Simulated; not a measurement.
**MgS: relaxation of cell and atoms with PBEsol**

MgS:

```xyz
4
Lattice="4.0346 0.0000 0.0000 -2.0173 3.4941 0.0000 0.0000 0.0000 6.4323" Properties=species:S:1:pos:R:3 pbc="T T T"
S     2.0173    1.1647    5.6556
S     0.0000    2.3294    2.4394
Mg    0.0000    2.3294    6.4050
Mg    2.0173    1.1647    3.1888
```

The cell comes from a database or a generator and needn't be the stable form of this composition.

- Program: an electronic-structure code
- Task: relaxation of cell and atoms
- Functional: PBEsol
- Potentials or basis: all-electron LAPW, scalar-relativistic
- Basis error allowed: 0.002 eV/atom
- k mesh: 8 × 8 × 4
- Occupations: fermi-dirac, width 0.05 eV
- Spin: no spin polarisation
- Target pressure: 10 GPa

```json
{
 "Relaxed volume": "18.50 Å³/atom",
 "Relaxed cell": "a = 4.120 Å, b = 4.120 Å, c = 5.034 Å, α = 90.00°, β = 90.00°, γ = 120.00°",
 "Space group after relaxing (to 0.05 Å)": "P6_3/mmc (No. 194)",
 "Energy change on relaxing (the enthalpy is what falls)": "+71.6 meV/atom",
 "Ionic steps": "12",
 "Pressure after relaxing": "10.0 GPa",
 "Band gap on the k mesh": "3.15 eV"
}
```

The path:
```csv
step,energy change (eV),largest force (eV/Å),volume (Å³)
1,0.0000,0.0447,90.68
2,0.2580,0.0462,79.83
3,0.3252,0.0493,78.69
4,0.3280,0.0302,78.60
5,0.3396,0.1616,77.99
6,0.3446,0.4479,76.69
7,0.3136,0.5733,74.97
8,0.2936,0.0019,73.95
9,0.2899,0.0001,74.01
10,0.2862,0.0001,74.01
11,0.2866,0.0001,74.01
12,0.2866,0.0001,74.01
```

Final structure:
```
CELL_PARAMETERS angstrom
4.12015 0.00000 0.00000
-2.06007 3.56815 0.00000
0.00000 0.00000 5.03394
ATOMIC_POSITIONS crystal
S 0.66667 0.33333 0.93750
S 0.33333 0.66667 0.43750
Mg 0.33333 0.66667 0.93750
Mg 0.66667 0.33333 0.43750
```

Wall time 70 s on 2 threads of Arm Neoverse V2, with other jobs on the host, peak memory 0.31 GiB.

Caveat: the volume moved by over 15 %. As with any semilocal functional, this PBEsol gap is likely too small.
